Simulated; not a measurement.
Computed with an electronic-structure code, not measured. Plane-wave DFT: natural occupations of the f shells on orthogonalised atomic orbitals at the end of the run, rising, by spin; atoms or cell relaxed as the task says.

```
cell
1.0
    -4.2140    4.2140   -4.2140
     4.2140    4.2140    4.2140
     4.2140   -4.2140   -4.2140
Gd Mg O
1 15 16
Direct
  0.2500 0.7500 0.0000
  0.0000 0.0000 0.0000
  0.5000 0.7500 0.7500
  0.7500 0.2500 0.0000
  0.2500 0.0000 0.7500
  0.5000 0.5000 0.0000
  0.0000 0.2500 0.7500
  0.7500 0.7500 0.5000
  0.5000 0.0000 0.5000
  0.7500 0.5000 0.7500
  0.0000 0.7500 0.2500
  0.2500 0.2500 0.5000
  0.0000 0.5000 0.5000
  0.7500 0.0000 0.2500
  0.5000 0.2500 0.2500
  0.2500 0.5000 0.2500
  0.2500 0.5000 0.7500
  0.0000 0.7500 0.7500
  0.5000 0.5000 0.5000
  0.7500 0.0000 0.7500
  0.2500 0.7500 0.5000
  0.5000 0.2500 0.7500
  0.0000 0.0000 0.5000
  0.7500 0.5000 0.2500
  0.5000 0.7500 0.2500
  0.7500 0.2500 0.5000
  0.0000 0.5000 0.0000
  0.2500 0.0000 0.2500
  0.0000 0.2500 0.2500
  0.7500 0.7500 0.0000
  0.5000 0.0000 0.0000
  0.2500 0.2500 0.0000
```

Starting moments (μB): Gd 7; others 0.

- cell charge: 0 e
- spin: collinear
- scf start: atoms
- lower state search: off
- functional: PBEsol
- wave cutoff: 420 eV
- k mesh: 2, 2, 2
- k shift: 0.5, 0.5, 0.5 mesh steps
- gaussian smearing: 0.02 eV
- task: relax atoms

Q: How are the f shells occupied at the end?

A: 

```csv
shell atom,shell element,shell spin,shell occupation 1 (e),shell occupation 2 (e),shell occupation 3 (e),shell occupation 4 (e),shell occupation 5 (e),shell occupation 6 (e),shell occupation 7 (e)
1,Gd,up,1,1,1,1,1,1,1
1,Gd,down,0.01,0.01,0.01,0.03,0.03,0.03,0.35
```

Caveats: a carrier lies in a band of the host or at its edge, so the energy may hold band filling; occupations loosely converged; open f or d shells may hold a state above the lowest; part of an electron has entered Gd's empty 4f levels, which lie too low without a U; the supercell is small.

Run times: 5 timed runs behind this took 0.63 to 24 s of wall time each (median 1.5 s), on 8 threads of Arm Neoverse V1. Of these: PBEsol single point (32 atoms), 1.4 s; PBEsol cell relaxation (2 atoms), 1.5 s; PBEsol phonon run, 4 s; PBEsol relaxation (32 atoms), 24 s. Launch command: `dft run input.yaml --threads 8 --pin off --max-ram 16384MiB --backend cpu --events-out ev --progress --plain --runs-dir out`. This isn't a like-for-like benchmark. The machines were shared, so the times are rough. The program was a development build.
